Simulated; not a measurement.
Method: DFT PBE, scalar-relativistic, plane waves, PAW. All cells share a 420 eV cutoff and Γ-centred k meshes spaced at most about 0.3 Å⁻¹ (about 0.25 or finer for metals, 2π included). No spin polarisation in the final relaxations.

Temperature and zero-point effects are left out.

Compare these two cells of TeAs2, each relaxed at this level.

A.

```cif
data_structure
_symmetry_space_group_name_H-M 'P4/mmm'
_symmetry_Int_Tables_number 123
_cell_length_a 5.8978
_cell_length_b 5.8978
_cell_length_c 2.7361
_cell_angle_alpha 90.000
_cell_angle_beta 90.000
_cell_angle_gamma 90.000
_cell_volume 95.17
loop_
_atom_site_label
_atom_site_type_symbol
_atom_site_symmetry_multiplicity
_atom_site_Wyckoff_symbol
_atom_site_fract_x
_atom_site_fract_y
_atom_site_fract_z
_atom_site_occupancy
Te1 Te 1 c 0.50000 0.50000 0.00000 1
As1 As 2 f 0.00000 0.50000 0.00000 1
```

B.

```cif
data_structure
_symmetry_space_group_name_H-M 'I4_1/amd:1'
_symmetry_Int_Tables_number 141
_cell_length_a 7.1244
_cell_length_b 7.1244
_cell_length_c 5.8208
_cell_angle_alpha 90.000
_cell_angle_beta 90.000
_cell_angle_gamma 90.000
_cell_volume 295.45
loop_
_atom_site_label
_atom_site_type_symbol
_atom_site_symmetry_multiplicity
_atom_site_Wyckoff_symbol
_atom_site_fract_x
_atom_site_fract_y
_atom_site_fract_z
_atom_site_occupancy
Te1 Te 4 a 0.00000 0.50000 0.25000 1
As1 As 8 d 0.25000 0.00000 0.37500 1
```

**Question.** Which form is favoured at zero pressure, and by what margin per atom?

**Answer.** B is lower, by 0.38 eV/atom. A has space group P4/mmm (No. 123), 31.7 Å³/atom and no gap on its mesh; B has space group I4_1/amd (No. 141), 24.6 Å³/atom and no gap. Counting all near atoms (for each partner element, those within 1.25 times its shortest distance or 1.15 times the sum of covalent radii, where it is the nearest in units of that sum or under 1.3; a plus sign parts groups by distance over the sum of covalent radii), A has Te 2+4, As 4 and B has Te 4, As 6+2. A holds Te–Te chains (shortest 2.74 Å); in B the shortest Te–Te distance is 3.85 Å. The denser one is the lower, and pressure would at first widen the difference. Even the lower one lies +0.21 eV/atom against the reference forms of the elements (uncorrected), so neither is stable at this level. Origin: A was invented; B is a Materials Project cell, relaxed. A third cell relaxed alike, in Pmna, lies 60 meV/atom below the lower of the two.

Spin–orbit coupling, which can matter for Te, is left out. Cells relaxed within their symmetry can be saddle points.

Cost: 3 of the runs behind this (PBE cell relaxation; inputs of 3 to 6 atoms) took 70 s to 7.4 min of wall time each, on one thread of AMD EPYC 7R43 (Zen 3). Launch command: `dft run input.yaml --threads 1 --pin off --max-ram 2560MiB --backend cpu --events-out ev --progress --plain --runs-dir out`. The hosts were shared, and the program was a development build.
